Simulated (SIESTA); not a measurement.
Runs of SIESTA 5.4.2 on YN. It takes space group F-43m (No. 216, cubic). Conventional cell: a = 5.296 Å, b = 5.296 Å, c = 5.296 Å, α = 90.00°, β = 90.00°, γ = 90.00°. Y (site symmetry -43m) has 4 N at 2.29 Å as nearest neighbours. Around N (site symmetry -43m) lie 4 Y at 2.29 Å. The cell comes from a database or a generator and needn't be the stable form of this composition.

```tsv
task	level	potentials or basis	gap on the mesh (eV)	pressure (GPa)	V0 of scaled cells (Å³/atom)	B0 (GPa)
band structure	PBEsol	PseudoDojo 0.4 standard (PBEsol files), DZP (energy shift 0.003 Ry; two zetas on semicore shells)	2.14	-2.5	-	-
equation of state	LDA	PseudoDojo 0.4 standard (LDA files), DZP (energy shift 0.003 Ry; two zetas on semicore shells)	-	-	17.74	(b)
equation of state	PBEsol	PseudoDojo 0.4 standard (PBEsol files), DZP (energy shift 0.003 Ry; two zetas on semicore shells)	-	-	18.15	116
band structure	LDA	PseudoDojo 0.4 standard (LDA files), DZP (energy shift 0.003 Ry; two zetas on semicore shells)	2.17	(a)	-	-
```

Alike in all rows: no spin polarisation; cell as given; k mesh 9 × 9 × 9; smearing fermi-dirac 0.05 eV; grid cutoff 800 Ry; energy shift 0.003 Ry.

Task: Estimate the missing entries.

Result: (a) -5.1; (b) 122.

Caveats: the basis of atomic orbitals isn't converged, which shifts pressures, moduli and gaps; the mesh misses the band edges, which the band path finds closer together (some runs).

A k mesh can miss the band edges, and the runs leave out spin-orbit coupling on Y.

Wall-clock times with 2 atoms in the input: LDA band structure, 60 s; PBEsol band structure, 62 s; LDA equation of state, 6.3 min; PBEsol equation of state, 6.5 min. They ran on one thread of Arm Neoverse V1 or Arm Neoverse V2. This isn't a like-for-like benchmark. The hosts were shared with other jobs.
